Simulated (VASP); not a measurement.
# ZnO (F-43m) in VASP: reference runs

Aim: a first look at ZnO with PBE, on the cell as given and on a disturbed one.

All numbers are computed with VASP 6.6.1; they aren't measurements. Logs are shortened: lines on timing, memory, paths and dates and some standing lists are left out, and cuts for length are marked.

## (1) The crystal as given

Symmetry: F-43m, No. 216, cubic system. Conventional cell: a = 4.629 Å, b = 4.629 Å, c = 4.629 Å, α = 90.00°, β = 90.00°, γ = 90.00°. Around Zn (site symmetry -43m) lie 4 O at 2.00 Å. Around O (site symmetry -43m) lie 4 Zn at 2.00 Å.

Measurements of this composition are mostly on another form, of space group No. 186.

## (2) Single point, PBE

Input file INCAR:

```
SYSTEM = ZnO
PREC = Accurate
ENCUT = 520
EDIFF = 1E-7
ISMEAR = -1
SIGMA = 0.05
LREAL = .FALSE.
LASPH = .TRUE.
NELM = 80
ALGO = Normal
ISIF = 2
LWAVE = .FALSE.
LCHARG = .TRUE.
GGA = PE
LELF = .TRUE.
LVHAR = .TRUE.
NBANDS = 16
```

Input file KPOINTS:

```
regular mesh
0
G
  10 10 10
  0 0 0
```

Input file POSCAR:

```
ZnO
1.0
    0.0000000000      2.3145000000      2.3145000000
    2.3145000000      0.0000000000      2.3145000000
    2.3145000000      2.3145000000      0.0000000000
Zn O
1 1
Direct
    0.0000000000      0.0000000000      0.0000000000
    0.7500000000      0.7500000000      0.7500000000
```

Potentials or basis: VASP PAW PBE potentials, release 64 (Zn, O).

Command:

```console
> cat potpaw_PBE.64/Zn/POTCAR potpaw_PBE.64/O/POTCAR > POTCAR
> mpirun -np 1 vasp_std > vasp.out
```

OUTCAR:

```text
SYSTEM = ZnO
   PREC = Accurate
   ENCUT = 520
   EDIFF = 1E-7
   ISMEAR = -1
   LREAL = .FALSE.
   LASPH = .TRUE.
   NELM = 80
   ISIF = 2
   GGA = PE

 ion  position               nearest neighbor table
   1  0.000  0.000  0.000-   2 2.00   2 2.00   2 2.00   2 2.00
   2  0.750  0.750  0.750-   1 2.00   1 2.00   1 2.00   1 2.00

  LATTYP: Found a face centered cubic cell.
 ALAT       =     4.6290000000

  Lattice vectors:

 A1 = (   0.0000000000,   2.3145000000,   2.3145000000)
 A2 = (   2.3145000000,   0.0000000000,   2.3145000000)
 A3 = (   2.3145000000,   2.3145000000,   0.0000000000)

Analysis of symmetry for initial positions (statically):
=====================================================================
 Subroutine PRICEL returns:
 Original cell was already a primitive cell.

 Routine SETGRP: Setting up the symmetry group for a
 face centered cubic supercell.

 Subroutine GETGRP returns: Found 24 space group operations
 (whereof 24 operations were pure point group operations)
 out of a pool of 48 trial point group operations.

The static configuration has the point symmetry T_d .

Analysis of symmetry for dynamics (positions and initial velocities):
=====================================================================
 Subroutine PRICEL returns:
 Original cell was already a primitive cell.

 Routine SETGRP: Setting up the symmetry group for a
 face centered cubic supercell.

 Subroutine GETGRP returns: Found 24 space group operations
 (whereof 24 operations were pure point group operations)
 out of a pool of 48 trial point group operations.

The dynamic configuration has the point symmetry T_d .

 Subroutine INISYM returns: Found 24 space group operations
 (whereof 24 operations are pure point group operations),
 and found     1 'primitive' translations

----------------------------------------------------------------------------------------

                                     Primitive cell

  volume of cell :      24.7971

  direct lattice vectors                    reciprocal lattice vectors
     0.000000000  2.314500000  2.314500000    -0.216029380  0.216029380  0.216029380
     2.314500000  0.000000000  2.314500000     0.216029380 -0.216029380  0.216029380
     2.314500000  2.314500000  0.000000000     0.216029380  0.216029380 -0.216029380

  length of vectors
     3.273197290  3.273197290  3.273197290     0.374173862  0.374173862  0.374173862

[... 101 lines left out ...]
   NELM   =     80;   NELMIN=  2; NELMDL= -5     # of ELM steps
   EDIFF  = 0.1E-06   stopping-criterion for ELM
   LREAL  =      F    real-space projection
   EDIFFG = 0.1E-05   stopping-criterion for IOM
   NSW    =      0    number of steps for IOM
   IBRION =     -1    ionic relax: 0-MD 1-quasi-New 2-CG
   NFREE  =      0    steps in history (QN), initial steepest desc. (CG)
   ISIF   =      2    stress and relaxation
   ISYM   =      2    0-nonsym 1-usesym 2-fastsym
   POTIM  = 0.5000    time-step for ionic-motion
   TEBEG  =    0.0;   TEEND  =   0.0 temperature during run
   PSTRESS=    0.0 pullay stress
   NELECT =      18.0000    total number of electrons
   NUPDOWN=      -1.0000    fix difference up-down
   EMIN   =  10.00;   EMAX   =-10.00  energy-range for DOS
   EFERMI =   0.00;   METHOD = LEGACY
   ISMEAR =    -1;   SIGMA  =   0.05  broadening in eV -4-tet -1-fermi 0-gaus
   EFERMI_NEDOS =   21; number of points for ismear=-14 and -15
   IALGO  =     38    algorithm
   IMIX   =      4    mixing-type and parameters
     AMIX     =   0.40;   BMIX     =  1.00
     AMIX_MAG =   1.60;   BMIX_MAG =  1.00
  volume/ion in A,a.u.               =      12.40        83.67
  Fermi-wavevector in a.u.,A,eV,Ry     =   1.471291  2.780336 29.452481  2.164696
  Thomas-Fermi vector in A             =   2.586444
   LORBIT       =      0    0 simple, 1 ext, 2 COOP (PROOUT), +10 PAW based schemes
   GGA     = PE    functional components
   LHFCALC =     F    Hartree Fock is set to
   AEXX    =    0.0000 exact exchange contribution
   IVDW    =     0    specifies the selected vdW correction
   LEPSILON=     F    determine dielectric tensor
   LRPA    =     F    only Hartree local field effects (RPA)
 non-spin polarized calculation
  energy-cutoff  :      520.00
  volume of cell :       24.80
 maximum number of plane-waves:       692
   NGX = 13   NGY = 13   NGZ = 13

 number of electron      18.0000001 magnetization

 Free energy of the ion-electron system (eV)
  ---------------------------------------------------
  ext. energy  EPLUGINS =         0.00000000
  ---------------------------------------------------
  free energy    TOTEN  =        -8.91715227 eV

  energy without entropy =       -8.91714250  energy(sigma->0) =       -8.91714739

 E-fermi :   1.2028     XC(G=0): -10.7033

 val. band max:        0.8399746830   @ k =   0.0000   0.0000   0.0000
 cond. band min:       1.4560082560   @ k =   0.0000   0.0000   0.0000
 fundamental gap:      0.6160335730
 Fermi energy:         1.2027518189

 k-point     1 :       0.0000    0.0000    0.0000
  band No.  band energies     occupation
      1     -16.9216      2.00000
      2      -4.7192      2.00000
      3      -4.7192      2.00000
      4      -4.7192      2.00000
      5      -3.5413      2.00000
      6      -3.5413      2.00000
[... 737 lines left out ...]
      3      -4.4697      2.00000
      4      -4.2592      2.00000
      5      -3.5731      2.00000
      6      -3.4302      2.00000
[... 8 lines left out ...]
     15      20.7076      0.00000
     16      24.2186      0.00000

 [... further k-points ...]

------------------------ aborting loop because EDIFF is reached ----------------------------------------

  FORCE on cell =-STRESS in cart. coord.  units (eV):
  Direction    XX          YY          ZZ          XY          YZ          ZX
  --------------------------------------------------------------------------------------
  -------------------------------------------------------------------------------------
  Total       -0.0052275     -0.0052275     -0.0052275      0.0000000      0.0000000     -0.0000000
  in kB       -0.3377576     -0.3377576     -0.3377576      0.0000000      0.0000000     -0.0000000
  external PRESSURE =      -0.3377576 kB  Pullay stress =       0.0000000 kB

 VOLUME and BASIS-vectors are now :
 -----------------------------------------------------------------------------
  energy-cutoff  :      520.00
  volume of cell :       24.80
      direct lattice vectors                 reciprocal lattice vectors
     0.000000000  2.314500000  2.314500000    -0.216029380  0.216029380  0.216029380
     2.314500000  0.000000000  2.314500000     0.216029380 -0.216029380  0.216029380
     2.314500000  2.314500000  0.000000000     0.216029380  0.216029380 -0.216029380

 POSITION                                       TOTAL-FORCE (eV/Angst)
 -----------------------------------------------------------------------------------
      0.00000      0.00000      0.00000        -0.000000     -0.000000     -0.000000
      3.47175      3.47175      3.47175         0.000000      0.000000      0.000000
 -----------------------------------------------------------------------------------
    total drift:                               -0.000003     -0.000003     -0.000003

  FREE ENERGIE OF THE ION-ELECTRON SYSTEM (eV)
  ---------------------------------------------------
  free  energy   TOTEN  =        -8.9171522687 eV

  energy  without entropy=       -8.9171425030  energy(sigma->0) =       -8.91714739
```

OSZICAR:

```text
N       E                     dE             d eps       ncg     rms          rms(c)
DAV:   1     0.992964216817E+02    0.99296E+02   -0.95122E+03  1512   0.163E+03
DAV:   2    -0.473905931737E+01   -0.10404E+03   -0.93626E+02  1720   0.296E+02
DAV:   3    -0.105184126376E+02   -0.57794E+01   -0.57597E+01  1720   0.717E+01
DAV:   4    -0.105497250683E+02   -0.31312E-01   -0.31311E-01  1880   0.542E+00
DAV:   5    -0.105498541059E+02   -0.12904E-03   -0.12904E-03  1736   0.311E-01    0.988E+00
DAV:   6    -0.891662169826E+01    0.16332E+01   -0.31111E+00  2272   0.510E+01    0.609E+00
DAV:   7    -0.893337210073E+01   -0.16750E-01   -0.78607E-01  1704   0.127E+01    0.353E+00
DAV:   8    -0.892392541237E+01    0.94467E-02   -0.12438E-01  1616   0.316E+00    0.691E-01
DAV:   9    -0.891680796621E+01    0.71174E-02   -0.13311E-02  2248   0.217E+00    0.141E-01
DAV:  10    -0.891707121907E+01   -0.26325E-03   -0.34710E-03  1552   0.450E-01    0.611E-02
DAV:  11    -0.891715047277E+01   -0.79254E-04   -0.75974E-05  1736   0.100E-01    0.127E-02
DAV:  12    -0.891715344198E+01   -0.29692E-05   -0.56693E-06  1816   0.270E-02    0.114E-02
DAV:  13    -0.891715239614E+01    0.10458E-05   -0.31868E-06  1744   0.218E-02    0.155E-03
DAV:  14    -0.891715229057E+01    0.10557E-06   -0.30232E-07  1816   0.602E-03    0.329E-04
DAV:  15    -0.891715226871E+01    0.21868E-07   -0.49706E-09   816   0.150E-03
   1 F= -.89171523E+01 E0= -.89171474E+01  d E =-.976569E-05
```

Wall time 7.5 s (1 thread of Intel Xeon Platinum 8559C (Emerald Rapids), shared host); peak memory 0.14 GiB.

Results:

```
Free energy            : -8.9172 eV
Pressure               : 0.0 GPa
Band gap on the k mesh : 0.62 eV, direct
```

A hybrid or GW would open this gap; PBE tends to underestimate it.

## (3) Single point, PBE (atoms moved at random, drawn with an rms of 0.05 Å)

Input file INCAR:

```
PREC     = Accurate       # precision mode
ENCUT    = 520            # plane-wave cutoff, eV
EDIFF    = 1E-7           # SCF threshold, eV
ISMEAR   = -1             # smearing method
SIGMA    = 0.05           # smearing width, eV
LREAL    = False          # projectors in reciprocal space
LASPH    = True           # aspherical terms in the spheres
NELM     = 80             # most SCF steps
ALGO     = Normal         # electronic algorithm
ISIF     = 2              # what is computed and relaxed
LWAVE    = False          # write WAVECAR
LCHARG   = False          # write CHGCAR
GGA      = PE             # functional
NBANDS   = 16             # bands
```

Input file KPOINTS:

```
regular mesh
0
Gamma
  10 10 10
```

Input file POSCAR:

```
ZnO
1.0
    0.0000000000      2.3145000000      2.3145000000
    2.3145000000      0.0000000000      2.3145000000
    2.3145000000      2.3145000000      0.0000000000
Zn O
1 1
Direct
    0.0130010000     -0.0288760000      0.0160170000
    0.7421830000      0.7528750000      0.7563940000
```

Potentials or basis: VASP PAW PBE potentials, release 64 (Zn, O).

Command:

```console
> cat potpaw_PBE.64/Zn/POTCAR potpaw_PBE.64/O/POTCAR > POTCAR
> mpirun -np 1 vasp_std > vasp.out
```

It took 62 s on 1 thread of Intel Xeon Platinum 8559C (Emerald Rapids), shared host; peak memory 0.29 GiB.

The run converged. Its results:

```
Free energy            : -8.8944 eV
Pressure               : 0.5 GPa
Largest force          : 0.484 eV/Å
Band gap on the k mesh : 0.62 eV, direct
```

Forces in eV/Å, atoms in the order of the input:
```
Zn   0.270 -0.400  0.044
O   -0.270  0.400 -0.044
```

Stress tensor (GPa, compression positive):
```
 0.49  0.41 -2.72
 0.41  0.28  1.84
-2.72  1.84  0.68
```

Levels at points of the mesh, in eV from the valence-band top:
```tsv
k point	band 7	band 8	band 9	band 10	band 11	band 12
(0.00, 0.00, 0.00)	-0.09	0.00	0.00	0.62	13.12	13.18
(0.50, 0.00, 0.00)	-4.14	-0.98	-0.77	5.34	7.84	12.68
(0.00, 0.50, 0.00)	-4.01	-0.68	-0.59	5.21	7.67	12.67
(0.00, 0.00, 0.50)	-4.10	-0.94	-0.70	5.31	7.80	12.58
(0.50, 0.50, 0.50)	-4.07	-0.91	-0.66	5.29	7.77	12.55
(0.50, 0.50, 0.00)	-3.19	-2.12	-2.09	5.20	8.52	11.23
(0.00, 0.50, 0.50)	-3.18	-2.14	-2.07	5.21	8.53	11.24
(0.50, 0.00, 0.50)	-3.17	-2.17	-2.06	5.22	8.53	11.24
```
